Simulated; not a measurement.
# Al2O3 (R-3c): Lu in place of Al, part 2 of 2

What happens around Lu in place of Al in Al2O3 (R-3c)? The defect sits in a supercell of 40 host atoms, whose cell is held.

DFT PBEsol, scalar-relativistic, plane waves, PAW.

### Step 3. More of the same log: Lu_Al, charge +0, atoms relaxed at the host's cell

Output, continued:

```text
SCF iter   6: F=-36001.639005 eV  HF=-36001.639005 eV  |F-HF|=1.07e-7  |Δ(HF+E_count)|=   8.90e-7  Δρ=8.73e-6  dr2=3.07e-7  ethr=1.58e-9  ⟨swp⟩=11.0  Hψ=2296  notcnv=0
SCF 5 converged in 6 iterations: F = -36001.639005 eV  dr2 = 3.07e-7
relax step   5: F+E_penalty+E_count = -36001.63900509 eV  Δ(F+E_penalty+E_count) = -1.029e-2 eV  max|allowed force component| = 3.125e-2 eV/Å  Δτ_max = 0.0095 Å  (6 SCF iters, dr2 threshold 3.39e-6 eV, accepted)
SCF iter   1: F=—  HF=-36001.640030 eV  |F-HF|=—  |Δ(HF+E_count)|=         —  Δρ=5.31e-4  dr2=8.86e-4  ethr=1.42e-6  ⟨swp⟩=2.0  Hψ=576  notcnv=0  defer=72
preconditioner: auto → Resta (q_TF=auto, 2.523 Å⁻¹)  ε∞=3.9  [insulator: Δε(μ)=6.701 eV  Ē_g=17.199 eV  σ=0.020 eV  W_gap=1.00  n_scr=86 (ndim 8)  ℏωp=29.2 eV  f_vac=0.000  D(μ)=0.00/eV (n_scr^D=0)  ε∞_Penn≈3.9]
SCF iter   2: F=—  HF=-36001.639773 eV  |F-HF|=—  |Δ(HF+E_count)|=   2.57e-4  Δρ=1.71e-4  dr2=1.01e-4  ethr=4.14e-7  ⟨swp⟩=2.0  Hψ=560  notcnv=0  defer=72
SCF iter   3: F=—  HF=-36001.639761 eV  |F-HF|=—  |Δ(HF+E_count)|=   1.23e-5  Δρ=8.79e-5  dr2=1.53e-5  ethr=4.71e-8  ⟨swp⟩=2.0  Hψ=444  notcnv=0  defer=72
SCF iter   4: F=—  HF=-36001.639487 eV  |F-HF|=—  |Δ(HF+E_count)|=   2.74e-4  Δρ=5.58e-5  dr2=7.03e-6  ethr=7.16e-9  ⟨swp⟩=2.0  Hψ=436  notcnv=0  defer=72
SCF iter   5: F=—  HF=-36001.639482 eV  |F-HF|=—  |Δ(HF+E_count)|=   4.44e-6  Δρ=1.13e-5  dr2=3.05e-7  ethr=3.29e-9  ⟨swp⟩=2.0  Hψ=436  notcnv=0  defer=72
SCF iter   6: F=-36001.639482 eV  HF=-36001.639482 eV  |F-HF|=1.17e-8  |Δ(HF+E_count)|=   1.46e-7  Δρ=4.80e-6  dr2=6.40e-8  ethr=4.67e-11  ⟨swp⟩=17.0  Hψ=2588  notcnv=0
SCF 6 converged in 6 iterations: F = -36001.639482 eV  dr2 = 6.40e-8
relax step   6: F+E_penalty+E_count = -36001.63948218 eV  Δ(F+E_penalty+E_count) = -4.771e-4 eV  max|allowed force component| = 1.305e-2 eV/Å  Δτ_max = 0.0037 Å  (6 SCF iters, accepted)
SCF converged after 6 iterations
Free energy (F): -36001.639482 eV
Harris-Foulkes:  -36001.639482 eV  (|F-HF|=1.17e-8)
Internal energy: -36001.639482 eV  (E = F + TS)
E sigma→0 (E₀):  -36001.639482 eV
Fermi energy:    12.086231 eV
--- Per-component energies (eV) ---
  E_band       = 330.891403
  E_kinetic    = 5132.318237
  E_local      = -16350.953734  (includes V_loc(G=0)·N_el)
  E_nonlocal   = 1884.915672
  E_hartree    = 6630.209285
  E_xc         = -2607.877091
  E_vxc        = -3008.431033  (∫ρ·V_xc dr)
  E_paw        = -17753.219612  (= ΣΔE_a)
  E_vpaw       = -587.437560  (= ΣTr[D̂ρ^β])
  E_aug_tail   = 0.060737  (compensation charges beyond the density's cutoff)
  E_ewald      = -12939.419139
  E_core_change = 2.326163  (= ΣΔE_core)
  E_smearing   = -0.000000  (= −TS)
  E_closure    = 0.000000  (closes the sum)
  Σ components = -36001.639482   (vs F -36001.639482, Δ=0.00e0)
--- Forces (eV/Å), atoms counted from 1 ---
  atom   1  Lu     0.00000000    -0.00000000     0.00015512
  atom   2  Al    -0.00066299     0.00324749    -0.00031579
  atom   3  Al     0.00314390    -0.00104958    -0.00031579
  atom   4  Al    -0.00248091    -0.00219791    -0.00031579
  atom   5  Al     0.00000000    -0.00000000     0.01306701
  atom   6  Al     0.00070676     0.00320704    -0.00198177
  atom   7  Al     0.00242400    -0.00221559    -0.00198177
  atom   8  Al    -0.00313075    -0.00099145    -0.00198177
  atom   9  Al    -0.00000000     0.00000000    -0.00112137
  atom  10  Al    -0.00024823     0.00016492    -0.00184425
  atom  11  Al     0.00026695     0.00013252    -0.00184425
  atom  12  Al    -0.00001871    -0.00029744    -0.00184425
  atom  13  Al    -0.00000000     0.00000000    -0.00750257
  atom  14  Al     0.00199274    -0.00459917     0.00481163
  atom  15  Al    -0.00497937     0.00057382     0.00481163
  atom  16  Al     0.00298662     0.00402535     0.00481163
  atom  17  O      0.00044385     0.00248895     0.00101312
  atom  18  O     -0.00354608    -0.00039871     0.00173995
  atom  19  O     -0.00321346    -0.00369367    -0.00113611
  atom  20  O      0.00171487     0.00053099    -0.00260517
  atom  21  O      0.00066419     0.00202110    -0.00259002
  atom  22  O     -0.00077723     0.00066945     0.00135128
  atom  23  O     -0.00163824    -0.00174018     0.00024173
  atom  24  O     -0.00002609     0.00058457     0.00000862
  atom  25  O      0.00193357    -0.00162886     0.00101312
  atom  26  O     -0.00039758    -0.00175061    -0.00260517
  atom  27  O      0.00142775     0.00327035     0.00173995
  atom  28  O     -0.00159208     0.00462978    -0.00113611
  atom  29  O     -0.00237742    -0.00086009     0.00101312
  atom  30  O      0.00480555    -0.00093610    -0.00113611
  atom  31  O     -0.00131728     0.00121962    -0.00260517
  atom  32  O      0.00211833    -0.00287164     0.00173995
  atom  33  O      0.00141823    -0.00158576    -0.00259002
  atom  34  O      0.00051930    -0.00026969     0.00000862
  atom  35  O      0.00096838     0.00033837     0.00135128
  atom  36  O     -0.00068793     0.00228885     0.00024173
  atom  37  O     -0.00208242    -0.00043534    -0.00259002
  atom  38  O      0.00232616    -0.00054866     0.00024173
  atom  39  O     -0.00049321    -0.00031488     0.00000862
  atom  40  O     -0.00019115    -0.00100783     0.00135128
  max |Σ_I F_I| component: 6.78e-4 eV/Å
--- Band table (eV) ---
  k-point 0: bands = ["-43.7231", "-15.1515", "-15.1510", "-14.9612", "-10.5100", "-9.7298", "-9.6672", "-9.6505", "-9.1635", "-9.1096", "-9.0613", "-8.6358", "-8.6009", "-8.5399", "-8.5057", "-8.3681", "-8.3079", "-8.3066", "-8.1322", "-8.0890", "-7.9408", "-7.9019", "-7.8965", "-7.8395", "-7.7853", "-7.7138", "-7.6469", "-7.4678", "1.8519", "1.8944", "1.9697", "2.2110", "2.5579", "2.6449", "2.6963", "2.7290", "2.7718", "2.9074", "3.1009", "3.1071", "3.2392", "3.4292", "3.4493", "3.5884", "3.9437", "4.1869", "4.2614", "4.2770", "4.2835", "4.3030", "4.4996", "4.6652", "4.7151", "4.7803", "4.9889", "5.0227", "5.3656", "5.6032", "5.6788", "5.7082", "5.8373", "5.8997", "5.9234", "5.9690", "6.0173", "6.0385", "6.0928", "6.1760", "6.2459", "6.4242", "6.4454", "6.5255", "6.7514", "6.7681", "6.8005", "6.8943", "6.9078", "6.9394", "7.0611", "7.0801", "7.1096", "7.1319", "7.1681", "7.2158", "7.2481", "7.3672", "7.3869", "7.4908", "7.5589", "7.5635", "7.6800", "7.7097", "7.7476", "7.8058", "7.8255", "7.8332", "7.8808", "7.9207", "7.9289", "7.9842", "8.0098", "8.0182", "8.1190", "8.2242", "8.5469", "8.5858", "8.7367", "15.4358", "15.8985", "15.9960", "16.0380", "17.4041", "17.4110", "17.4562", "17.7577", "17.8024", "17.9580", "18.0374", "18.0510", "18.3064", "18.6430", "18.6470", "18.8576", "18.9352", "19.1887", "19.2110", "19.2140", "19.5764", "19.7561", "19.8019", "20.1190", "20.1564", "20.1971", "20.3864", "20.4048", "20.4444", "20.4881", "20.6343", "20.7193", "20.8671", "20.9573", "21.0231", "21.0851", "21.1280", "21.1400", "21.1799", "21.4155"]
  k-point 1: bands = ["-43.7231", "-15.1514", "-15.1512", "-14.9612", "-10.4515", "-9.8229", "-9.7309", "-9.6664", "-9.2127", "-9.0983", "-8.9846", "-8.5558", "-8.5321", "-8.5027", "-8.3938", "-8.3436", "-8.3328", "-8.2844", "-8.1869", "-8.1179", "-8.0623", "-7.9967", "-7.9057", "-7.8339", "-7.7829", "-7.6651", "-7.5884", "-7.5230", "1.6806", "2.1482", "2.2406", "2.2942", "2.3589", "2.4571", "2.5100", "2.6798", "2.7801", "2.8761", "3.0271", "3.2105", "3.2762", "3.5133", "3.6520", "3.7765", "3.9568", "4.1112", "4.1655", "4.1769", "4.2575", "4.3279", "4.4377", "4.6329", "4.8590", "4.9546", "5.0247", "5.0660", "5.1828", "5.2711", "5.3769", "5.5145", "5.7367", "5.8206", "5.9492", "5.9923", "6.0652", "6.1539", "6.2550", "6.3629", "6.4123", "6.4800", "6.5952", "6.6362", "6.6701", "6.7549", "6.8168", "6.8944", "6.9561", "6.9718", "7.0143", "7.0494", "7.1011", "7.1412", "7.1726", "7.2773", "7.3101", "7.3635", "7.3979", "7.4281", "7.5070", "7.5407", "7.6210", "7.6845", "7.7221", "7.7600", "7.7985", "7.8336", "7.8728", "7.9051", "7.9428", "7.9567", "7.9943", "8.0473", "8.1802", "8.2717", "8.5107", "8.6069", "8.6674", "15.5964", "15.9098", "15.9847", "16.1397", "17.2559", "17.3265", "17.5266", "17.9070", "18.0663", "18.1553", "18.1978", "18.2856", "18.4854", "18.5842", "18.6758", "18.7521", "18.9308", "19.0163", "19.1392", "19.2694", "19.3507", "19.4580", "19.5670", "19.6044", "19.7976", "19.9104", "19.9593", "20.0636", "20.1941", "20.3283", "20.4467", "20.7644", "20.8903", "20.9790", "21.0858", "21.1458", "21.3021", "21.4229", "21.5138", "21.6037"]
--- Relaxed structure (6 steps of the walk, 6 accepted, 0 SCFs on fresh bases) ---
  F+E_penalty+E_count = -36001.63948218 eV   max|allowed force component| = 1.305e-2 eV/Å
  atoms:
    - { symbol: Lu, position: [0.13022979115430347, 0.13022979115430347, 0.13022979115430347] }
    - { symbol: Al, position: [0.6471787384338306, 0.6462274447183622, 0.14765408345266817] }
    - { symbol: Al, position: [0.6462274447183622, 0.14765408345266834, 0.6471787384338303] }
    - { symbol: Al, position: [0.14765408345266823, 0.6471787384338303, 0.646227444718362] }
    - { symbol: Al, position: [0.3506185894782779, 0.3506185894782779, 0.35061858947827784] }
    - { symbol: Al, position: [0.846777718222912, 0.8463410485871863, 0.357649429326246] }
    - { symbol: Al, position: [0.8463410485871864, 0.35764942932624616, 0.846777718222912] }
    - { symbol: Al, position: [0.357649429326246, 0.846777718222912, 0.8463410485871861] }
    - { symbol: Al, position: [0.6491603404579567, 0.6491603404579567, 0.6491603404579566] }
    - { symbol: Al, position: [0.1519778952060902, 0.14762552422713685, 0.6431285708477543] }
    - { symbol: Al, position: [0.14762552422713687, 0.6431285708477543, 0.15197789520609017] }
    - { symbol: Al, position: [0.6431285708477543, 0.15197789520609023, 0.14762552422713682] }
    - { symbol: Al, position: [0.8524472464826164, 0.8524472464826164, 0.8524472464826163] }
    - { symbol: Al, position: [0.35617124722735993, 0.3559221629213065, 0.8453985998728618] }
    - { symbol: Al, position: [0.3559221629213066, 0.8453985998728621, 0.35617124722736004] }
    - { symbol: Al, position: [0.845398599872862, 0.35617124722735993, 0.35592216292130663] }
    - { symbol: O, position: [0.40471956493337297, 0.5995423732340052, 0.7487940536723845] }
    - { symbol: O, position: [0.9074561459414081, 0.09836545272646557, 0.7551827856608491] }
    - { symbol: O, position: [0.8988079583512081, 0.5950319458995081, 0.25016830503770654] }
    - { symbol: O, position: [0.4112175461909324, 0.09241342200452671, 0.26073248257588083] }
    - { symbol: O, position: [0.4067577177073713, 0.25551391729379, 0.5906660355491052] }
    - { symbol: O, position: [0.9025970678344046, 0.7468107838138179, 0.6012670055194246] }
    - { symbol: O, position: [0.8722283706830416, 0.2738239217469793, 0.09469452720530946] }
    - { symbol: O, position: [0.40447311141037634, 0.7567102528601903, 0.097516821531069] }
    - { symbol: O, position: [0.599542373234005, 0.7487940536723845, 0.4047195649333729] }
    - { symbol: O, position: [0.09241342200452662, 0.26073248257588083, 0.4112175461909324] }
    - { symbol: O, position: [0.09836545272646535, 0.7551827856608492, 0.9074561459414079] }
    - { symbol: O, position: [0.5950319458995081, 0.2501683050377066, 0.8988079583512081] }
    - { symbol: O, position: [0.7487940536723844, 0.4047195649333728, 0.5995423732340049] }
    - { symbol: O, position: [0.2501683050377066, 0.8988079583512081, 0.5950319458995079] }
    - { symbol: O, position: [0.2607324825758809, 0.41121754619093254, 0.09241342200452671] }
    - { symbol: O, position: [0.7551827856608491, 0.9074561459414079, 0.09836545272646546] }
    - { symbol: O, position: [0.2555139172937899, 0.5906660355491052, 0.40675771770737124] }
    - { symbol: O, position: [0.7567102528601903, 0.09751682153106894, 0.40447311141037656] }
    - { symbol: O, position: [0.7468107838138179, 0.6012670055194247, 0.9025970678344046] }
    - { symbol: O, position: [0.2738239217469794, 0.09469452720530963, 0.8722283706830417] }
    - { symbol: O, position: [0.5906660355491054, 0.40675771770737135, 0.2555139172937899] }
    - { symbol: O, position: [0.09469452720530958, 0.8722283706830417, 0.2738239217469792] }
    - { symbol: O, position: [0.097516821531069, 0.4044731114103765, 0.7567102528601903] }
    - { symbol: O, position: [0.6012670055194246, 0.9025970678344046, 0.7468107838138177] }
```

Wall time 18 s (8 threads of Arm Neoverse V2, shared host); peak memory 0.85 GiB.

The steps of the relaxation:

```
step  energy from step 1 (eV/cell)  largest force component (eV/Å)
   1                        0.0000                          6.9026
   2                       -3.1731                          1.5582
   3                       -3.5335                          0.5093
   4                       -3.5983                          0.1780
   5                       -3.6086                          0.0313
   6                       -3.6091                          0.0131
```

Step 1 is the start.

The largest move, 0.26 Å, is shared by several atoms, O38 among them.

Result: free energy -36001.639 eV, gap on the mesh 6.70 eV.

Density in a lattice plane of the grid's cell (edges 7.01 and 7.01 Å, at 0.852 of the third edge), which holds Al and O.

Ten even steps from ' ' (0.06 e/Å³) to '@' (6.38 e/Å³):
```
  ......                                        
  ..::....                                      
  ......                    ....                
                        ..::====::              
                        ..--####--..            
          ......          ::====::              
        ..--++--..          ....          ....  
        ..++%%++::                        ....  
        ..--++==..                        ....  
            ....                                
                            ..                  
                          ......                
..::==--..                  ....                
::**@@%%--..                                    
..++@@%%==..                                    
  ::----..                        ......        
                  ....          ..--==--..      
                ..::::..        ..==**++::      
                  ......          ::==--..      
                                    ....        
```
Columns run along the first of these edges and rows up along the second, over one cell in 24 and 20 even steps from the bottom left corner. Atoms in the plane (fractional): Al at (0.85, 0.36), Al at (0.36, 0.85), Al at (0.85, 0.85), Al at (0.36, 0.36), O at (0.09, 0.27).

ELF in the same plane.

Values, 12 rows by 12 columns:
```
0.75 0.81 0.74 0.23 0.01 0.09 0.12 0.18 0.10 0.11 0.01 0.07
0.56 0.70 0.57 0.14 0.02 0.00 0.75 0.80 0.76 0.30 0.02 0.00
0.09 0.09 0.09 0.37 0.26 0.09 0.78 0.67 0.81 0.42 0.13 0.20
0.23 0.10 0.73 0.81 0.78 0.11 0.43 0.82 0.76 0.11 0.54 0.69
0.41 0.12 0.83 0.62 0.80 0.22 0.04 0.12 0.11 0.09 0.68 0.79
0.19 0.04 0.43 0.80 0.79 0.15 0.27 0.44 0.24 0.09 0.54 0.70
0.26 0.47 0.17 0.12 0.01 0.04 0.72 0.80 0.71 0.17 0.00 0.05
0.84 0.78 0.84 0.41 0.02 0.01 0.51 0.68 0.56 0.10 0.02 0.06
0.78 0.49 0.79 0.36 0.15 0.21 0.08 0.09 0.10 0.39 0.32 0.14
0.37 0.78 0.65 0.09 0.61 0.73 0.28 0.08 0.70 0.82 0.77 0.11
0.04 0.08 0.08 0.12 0.73 0.81 0.52 0.08 0.80 0.71 0.80 0.23
0.33 0.56 0.32 0.09 0.58 0.76 0.34 0.04 0.38 0.76 0.75 0.14
```
Columns run along the first of these edges and rows up along the second, over one cell in 12 and 12 even steps from the bottom left corner. Atoms in the plane (fractional): Al at (0.85, 0.36), Al at (0.36, 0.85), Al at (0.85, 0.85), Al at (0.36, 0.36), O at (0.09, 0.27).

Both are smooth fields of the valence electrons: close to the nuclei they are not physical.

The highest ELF values outside the cores: 0.87 on the O–Al line, 0.7 Å from O; 0.86 in the shell around O, 0.6 Å from O.

### Step 4. The neighbours

| state | neighbours of the first change (round the atom where it ends) | largest move from the ideal sites (Å) | cell moment (μB) | gap on the mesh (eV) |
| --- | --- | --- | --- | --- |
| ideal sites | 3 O at 1.86, 3 O at 1.97 Å |  | 0.00 |  |
| charge 0 | 3 O at 2.03, 3 O at 2.22 Å | 0.26 | 0.00 | 6.70 |

### Step 5. Outcome

This closing draws on all 2 parts.

```
                 quantity    value
formation energy, neutral  0.70 eV
    largest move, neutral   0.26 Å
```

What this shows: With atoms taken from and given to the elements' standard states, the neutral defect costs 0.70 eV; that is one limit of the chemical potentials, and it holds no correction for gases. In the neutral cell the 6 nearest neighbours move out by 0.21 Å on average. A cell of 40 atoms is small: the defect feels its images, and no test of size was made. Spin–orbit coupling is left out.
